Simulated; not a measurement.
# CeN (Fm-3m): a series of runs

Runs on CeN. Level: PBE. Tasks: single point.

Everything below comes from runs of the program. Logs are shortened: lines on timing, memory, paths and dates and some standing lists are left out, and cuts for length are marked.

## (1) The structure

It takes space group Fm-3m (No. 225, cubic). Conventional cell: a = 5.011 Å, b = 5.011 Å, c = 5.011 Å, α = 90.00°, β = 90.00°, γ = 90.00°. Ce (site symmetry m-3m) has 6 N at 2.51 Å as nearest neighbours. N (site symmetry m-3m) has 6 Ce at 2.51 Å as nearest neighbours.

## (2) Single point, PBE, collinear spin, ferromagnetic start

input.yaml reads:

```yaml
crystal:
  lattice:
    - [0.0, 2.5055, 2.5055]
    - [2.5055, 0.0, 2.5055]
    - [2.5055, 2.5055, 0.0]
  atoms:
    - { symbol: Ce, position: [0.0, 0.0, 0.0], spin: 1.0 }
    - { symbol: "N", position: [0.5, 0.5, 0.5] }
hamiltonian:
  xc: pbe
  pseudopotentials: { kind: paw }
magnetization:
  spin_polarized: true
kpoints:
  mp_grid: { grid: [9, 9, 9] }
scf:
  occupations: { method: gaussian, width: 0.013 }
output:
  forces: true
  stress: true
  eigenvalues: true
  write_density: true
  write_potential: true
  elf: true
  volumetric_format: npy
```

Potentials or basis: built-in PAW.

Started as:

```sh
> dft run input.yaml --threads 2 --pin off --max-ram 5632MiB --backend cpu --events-out ev --progress --plain --runs-dir out
```

The program printed:

```text
Warning: RAYON_NUM_THREADS=2 ignored (pool sized by the plan → 2); use --threads N
band count auto-derived: 19 (N_el = 17.0; filled up to band 9; 13 by the electrons, moments and atoms)
Engine: dft, x86_64-unknown-linux-gnu
Pseudopotentials: kind: paw
Pseudopotential: Ce, paw, valence charge 12, recommended cutoff 420 eV (normal), Ce.paw
Pseudopotential: N, paw, valence charge 5, recommended cutoff 420 eV (normal), N.paw
Functional definition: PBE
  parameter kappa = 0.804
  parameter beta = 0.06672455060314922
  exchange = pbe_x(kappa = kappa, mu = beta*pi^2/3)
  correlation = pbe_c(beta = beta)
Crystal: 2 atoms, lattice volume = 31.457 Å³
Basis set: ecut = 420 eV, 609 PW (Γ), exchange–correlation on 48×48×48 points (8 copies of the dense FFT grid, shifted against one another)
Bands: 19, of which v1, the nominal top of the filled ones, is band 9 counted from 1 (8 counted from 0)
Symmetry: 48 space group operations
Space group: Fm-3m (ITA 225), of the structure as read, at distance tolerance 3.2e-5 Å
Magnetic group: BNS 225.116 (UNI 1618), of the structure as read, at distance tolerance 3.2e-5 Å
k-points: 35 of 729
Non-local potential: Ce, projectors of the file, l = 0: 3, l = 1: 2, l = 2: 2, l = 3: 3
Non-local potential: N, projectors of the file, l = 0: 2, l = 1: 2, l = 2: 1
PAW form: soft (Blöchl's): semilocal exchange-correlation on the pseudo side does not see the compensation charge
PAW one-centre angular grid: Ce, 590 points (default); XC on 64 Gauss nodes
PAW one-centre angular grid: N, 110 points (default); XC on 64 Gauss nodes
Initial density: superposition of atomic densities (chi_scale 0.1, normalization cell, long waves kept (reshape's long-wave potential 0.00 eV rms))
Starting moments: Σ|m| = 1 μB on 1 of 2 sites
Initial wavefunctions: pseudopotential atomic-orbital guess
Functional: x = pbe(κ = 0.804, μ = 0.2195149727645171), c = pbe(β = 0.06672455060314922)
SCF iter   1: F=—  HF=-6964.143368 eV  |F-HF|=—  |Δ(HF+E_count)|=         —  Δρ=1.11e-1 (↑1.11e-1 ↓9.60e-2)  dr2=6.75e0  dr2_m=4.40e-1  M=0.170 μB ∫|m|=0.203 μB  β_m=0.30  ethr=3.10e-3  ⟨swp⟩=5.6  Hψ=6058  notcnv=0  defer=3
Mixer restart at iter 1: flushing history
preconditioner: auto → none  [insulator: Δε(μ)=0.080 eV  Ē_g=12.697 eV  σ=0.013 eV  W_gap=0.56  n_scr=8 (ndim 8)  ℏωp=25.6 eV  f_vac=0.003  D(μ)=3.31/eV (n_scr^D=58)  ε∞_Penn≈5.1]
SCF iter   2: F=—  HF=-6962.893625 eV  |F-HF|=—  |Δ(HF+E_count)|=    1.25e0  Δρ=6.61e-2 (↑6.05e-2 ↓6.61e-2)  dr2=1.25e0  dr2_m=2.05e-1  M=0.166 μB ∫|m|=0.203 μB  β_m=0.36  ethr=3.10e-3  ⟨swp⟩=3.8  Hψ=3659  notcnv=0  defer=218
SCF iter   3: F=—  HF=-6962.570403 eV  |F-HF|=—  |Δ(HF+E_count)|=   3.23e-1  Δρ=3.74e-2 (↑2.83e-2 ↓3.74e-2)  dr2=3.40e-1  dr2_m=6.30e-2  M=0.193 μB ∫|m|=0.227 μB  β_m=0.42  ethr=3.10e-3  ⟨swp⟩=3.3  Hψ=2845  notcnv=0  defer=223
SCF iter   4: F=—  HF=-6962.504984 eV  |F-HF|=—  |Δ(HF+E_count)|=   6.54e-2  Δρ=1.39e-2 (↑6.86e-3 ↓1.39e-2)  dr2=3.26e-2  dr2_m=7.52e-3  M=0.193 μB ∫|m|=0.226 μB  β_m=0.57  ethr=2.00e-3  ⟨swp⟩=3.1  Hψ=2481  notcnv=0  defer=223
SCF iter   5: F=—  HF=-6962.521091 eV  |F-HF|=—  |Δ(HF+E_count)|=   1.61e-2  Δρ=1.26e-3 (↑1.25e-3 ↓1.26e-3)  dr2=4.92e-4  dr2_m=9.44e-5  M=0.193 μB ∫|m|=0.224 μB  β_m=0.72  ethr=1.92e-4  ⟨swp⟩=3.3  Hψ=3149  notcnv=0  defer=220
SCF iter   6: F=—  HF=-6962.524856 eV  |F-HF|=—  |Δ(HF+E_count)|=   3.77e-3  Δρ=9.59e-4 (↑9.59e-4 ↓7.05e-4)  dr2=8.23e-4  dr2_m=6.45e-6  M=0.193 μB ∫|m|=0.223 μB  β_m=0.86  ethr=2.89e-6  ⟨swp⟩=2.9  Hψ=2748  notcnv=0  defer=220
SCF iter   7: F=—  HF=-6962.526204 eV  |F-HF|=—  |Δ(HF+E_count)|=   1.35e-3  Δρ=3.01e-4 (↑3.01e-4 ↓2.08e-4)  dr2=7.10e-5  dr2_m=7.27e-7  M=0.193 μB ∫|m|=0.223 μB  β_m=0.93  ethr=2.89e-6  ⟨swp⟩=3.0  Hψ=2869  notcnv=0  defer=220
SCF iter   8: F=—  HF=-6962.528156 eV  |F-HF|=—  |Δ(HF+E_count)|=   1.95e-3  Δρ=5.32e-5 (↑5.32e-5 ↓3.91e-5)  dr2=2.79e-6  dr2_m=2.16e-8  M=0.193 μB ∫|m|=0.223 μB  β_m=0.96  ethr=4.18e-7  ⟨swp⟩=2.8  Hψ=2571  notcnv=0  defer=220
SCF iter   9: F=—  HF=-6962.528160 eV  |F-HF|=—  |Δ(HF+E_count)|=   4.56e-6  Δρ=4.91e-6 (↑2.87e-6 ↓4.91e-6)  dr2=8.30e-9  dr2_m=1.26e-9  M=0.193 μB ∫|m|=0.223 μB  β_m=0.98  ethr=1.64e-8  ⟨swp⟩=2.0  Hψ=2411  notcnv=0  defer=220
iter 10 did not close the SCF: its close was put off for a magnetic moment that had not settled (scf_convergence_deferred on its scf_iter line)
SCF iter  10: F=-6962.528160 eV  HF=-6962.528160 eV  |F-HF|=4.98e-9  |Δ(HF+E_count)|=   1.38e-8  Δρ=2.73e-6 (↑2.73e-6 ↓1.53e-6)  dr2=5.67e-9  dr2_m=1.63e-10  M=0.193 μB ∫|m|=0.223 μB  β_m=0.99  ethr=4.88e-11  ⟨swp⟩=11.4  Hψ=8482  notcnv=0
SCF iter  11: F=-6962.528160 eV  HF=-6962.528160 eV  |F-HF|=2.35e-9  |Δ(HF+E_count)|=  3.06e-10  Δρ=1.65e-6 (↑1.65e-6 ↓1.32e-6)  dr2=2.57e-9  dr2_m=9.72e-12  M=0.193 μB ∫|m|=0.223 μB  ethr=3.33e-11  ⟨swp⟩=4.9  Hψ=5473  notcnv=0
SCF 1 converged in 11 iterations: F = -6962.528160 eV  dr2 = 2.57e-9
SCF converged after 11 iterations
Magnetization: 0.1934 μB (8.5967 up, 8.4033 down)
Absolute magnetization: 0.2233 μB (∫|ρ↑−ρ↓|, with the PAW one-centre terms)
Spin contamination: 0.0012 ħ² per cell (⟨S²⟩ above its minimum at these occupations)
Per-site moments (μB) at R_I (Å): [(0.15846116565329968, 1.03351875), (-0.014524570468188893, 1.03351875)]
Free energy (F): -6962.528160 eV
Harris-Foulkes:  -6962.528160 eV  (|F-HF|=2.35e-9)
Internal energy: -6962.528121 eV  (E = F + TS)
E sigma→0 (E₀):  -6962.528141 eV
Entropy (-TS):   -0.000039 eV (-0.019 meV/atom)
Fermi energy:    15.475489 eV
--- Per-component energies (eV) ---
  E_band       = 51.024469
  E_kinetic    = 512.096130
  E_local      = -407.038682  (includes V_loc(G=0)·N_el)
  E_nonlocal   = -10.213547
  E_hartree    = 133.001936
  E_xc         = -289.443944
  E_vxc        = -332.000179  (∫ρ·V_xc dr)
  E_paw        = -5599.746939  (= ΣΔE_a)
  E_vpaw       = 22.176050  (= ΣTr[D̂ρ^β])
  E_aug_tail   = 0.000093  (compensation charges beyond the density's cutoff)
  E_ewald      = -1301.183168
  E_smearing   = -0.000039  (= −TS)
  E_closure    = 0.000000  (closes the sum)
  Σ components = -6962.528160   (vs F -6962.528160, Δ=0.00e0)
--- Forces (eV/Å), atoms counted from 1 ---
  atom   1  Ce    -0.00000000    -0.00000000    -0.00000000
  atom   2  N      0.00000000    -0.00000000    -0.00000000
  max |Σ_I F_I| component: 1.54e-29 eV/Å
--- Stress (GPa, compression-positive) ---
        3.673850       0.000000       0.000000
       -0.000000       3.673850      -0.000000
        0.000000      -0.000000       3.673850
  P = ⅓ Tr σ = 3.6738 GPa (36.738 kbar)
--- Band table (eV; the first three rows and the last of 70) ---
  k-point 0 ↑: bands = ["-18.9234", "-0.7425", "-0.7425", "-0.7425", "2.1573", "13.3957", "13.3957", "13.3957", "15.4024", "16.3579", "16.3579", "16.3579", "17.2893", "17.2893", "17.2893", "17.4070", "17.4070", "17.4070", "19.2532"]
  k-point 1 ↑: bands = ["-18.8868", "-1.2449", "-0.7620", "-0.7620", "2.6119", "13.0539", "13.1939", "13.1939", "15.3470", "16.2186", "16.2186", "16.3600", "16.7255", "16.9240", "16.9240", "17.8318", "17.8318", "17.9807", "19.9098"]
  k-point 2 ↑: bands = ["-18.7921", "-2.1709", "-0.8105", "-0.8105", "3.4111", "12.2528", "12.7119", "12.7119", "15.3393", "16.0385", "16.0385", "16.3651", "16.3952", "16.4949", "16.4949", "18.5756", "18.7970", "18.7970", "21.2820"]
  k-point 34 ↓: bands = ["-18.4160", "-2.3483", "-1.8883", "-1.6530", "3.0532", "12.1264", "13.8562", "13.8782", "15.6319", "15.8436", "16.1078", "16.1092", "16.2847", "16.3576", "16.4695", "18.4779", "19.4449", "22.2689", "23.1814"]
```

Run time: 1.3 s. Hardware: 2 threads of AMD EPYC 9R45 (Zen 5), shared host; peak memory 0.42 GiB.

Results:

```
Free energy            : -6962.5282 eV
Pressure               : 3.7 GPa
Band gap on the k mesh : none (metal or under the smearing width)
Net moment             : 0.19 μB per cell
Absolute moment        : 0.22 μB per cell
Site moments           : Ce +0.16; N -0.01 μB
```

Levels at points of the mesh, in eV from the Fermi level:
Spin up:
```csv
k point,band 5,band 6,band 7,band 8,band 9,band 10,band 11,band 12,band 13,band 14
"(0.00, 0.00, 0.00)",-13.32,-2.08,-2.08,-2.08,-0.07,0.88,0.88,0.88,1.81,1.81
```
Spin down:
| k point | band 4 | band 5 | band 6 | band 7 | band 8 | band 9 | band 10 | band 11 | band 12 | band 13 |
| --- | --- | --- | --- | --- | --- | --- | --- | --- | --- | --- |
| (0.00, 0.00, 0.00) | -16.15 | -13.33 | -2.06 | -2.06 | -2.06 | 0.17 | 0.94 | 0.94 | 0.94 | 1.88 |

Caveat: the magnetic or orbital state may not be the lowest; spin-orbit coupling is left out, which moves the levels of the heavy elements; without U or exact exchange the f levels are misplaced, which can close gaps and shift moments and volumes. With open d or f shells a metallic result of PBE can be an artefact of self-interaction; +U or a hybrid may open a gap.

(Continued in part 2 of 2.)
